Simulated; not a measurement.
EuGa4:

```
Eu Ga
1.0
    -2.21000    2.21000    5.36000
     2.21000   -2.21000    5.36000
     2.21000    2.21000   -5.36000
Eu Ga
1 4
Direct
  0.00000 0.00000 0.00000
  0.62000 0.62000 0.00000
  0.38000 0.38000 0.00000
  0.25000 0.75000 0.50000
  0.75000 0.25000 0.50000
```

Base run:

| Quantity | Value |
| --- | --- |
| Program | unnamed code |
| Functional | PBEsol |
| Potentials or basis | built-in PAW |
| Cutoff | 420 eV (not typed: the program's choice for these potentials) |
| k mesh | 9 × 9 × 9 |
| Occupations | fermi-dirac, width 0.05 eV |
| Spin | no spin polarisation |

Its results: band gap on the k mesh none (metal or under the smearing width); pressure -5.5 GPa; largest force 0.398 eV/Å.

Question: The run is repeated on the same cell with these changes: spin from no spin polarisation to collinear spin, ferromagnetic start. What comes out?

Answer: Band gap on the k mesh none (metal or under the smearing width); pressure -3.5 GPa; net moment 6.87 μB per cell; site moments Eu +6.80; Ga -0.02 μB; largest force 0.370 eV/Å.

Caveats: without U or exact exchange the f levels are misplaced, which can close gaps and shift moments and volumes; the PAW data sets come from PBE, with cores solved anew for the run's functional, which leaves a small shift of forces and pressure; spin-orbit coupling is left out, which moves the levels of the heavy elements (some runs).

Timing: of two timed runs behind this (PBEsol single point; inputs of 5 atoms), the shorter took 16 s of wall time and the longer 49 s, on 2 threads of Arm Neoverse V2. Launch command: `dft run input.yaml --threads 2 --pin off --max-ram 5632MiB --backend cpu --events-out ev --progress --plain --runs-dir out`. The hosts were shared, so the times are rough. The program was a development build.
